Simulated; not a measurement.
What a change of settings does to a run on GdN

The cell is COD entry 9008638, as deposited and not checked against the literature; nothing was relaxed. The listed cell was then made from it by scaling, straining or moving an atom.

First run: DFT, PBE, all-electron LAPW, scalar-relativistic.

Command: `dft run input.yaml --threads 1 --pin off --max-ram 3072MiB --backend cpu --events-out ev --progress --plain --runs-dir out` The run took 67 s on 1 thread of Arm Neoverse V1 (shared host), peak memory 0.61 GiB.

```yaml
crystal:
  lattice:
    - [0.0, 2.5242491343, 2.5242491343]
    - [2.5242491343, 0.0, 2.5242491343]
    - [2.5242491343, 2.5242491343, 0.0]
  atoms:
    - { symbol: Gd, position: [0.0, 0.0, 0.0], spin: 7.0 }
    - { symbol: "N", position: [0.5, 0.5, 0.5] }
magnetization:
  spin_polarized: true
kpoints:
  mp_grid: { grid: [13, 13, 13] }
scf:
  occupations: { method: fermi_dirac, width: 0.05 }
hamiltonian:
  xc: pbe
  pseudopotentials: { kind: all_electron, lapw: { basis_error: 0.0005 } }
output:
  forces: true
  stress: true
  eigenvalues: true
```

Result: converged; pressure -5.22 GPa; moment 7.00 μB; 13 SCF iterations.

Semilocal functionals without a Hubbard term describe localised f shells poorly; where the shell is localised, the real material differs.

Spin–orbit coupling is left out, though it moves levels of the heavy atoms by tenths of an eV or more.

The input is then changed:

```diff
@@ -10,5 +10,5 @@
   spin_polarized: true
 kpoints:
-  mp_grid: { grid: [13, 13, 13] }
+  mp_grid: { grid: [6, 6, 6] }
 scf:
   occupations: { method: fermi_dirac, width: 0.05 }
```

What does the second run give?

It converged; energy at zero smearing +2.7 meV/atom from the first run; pressure -5.12 GPa; moment 7.00 μB; 13 SCF iterations.
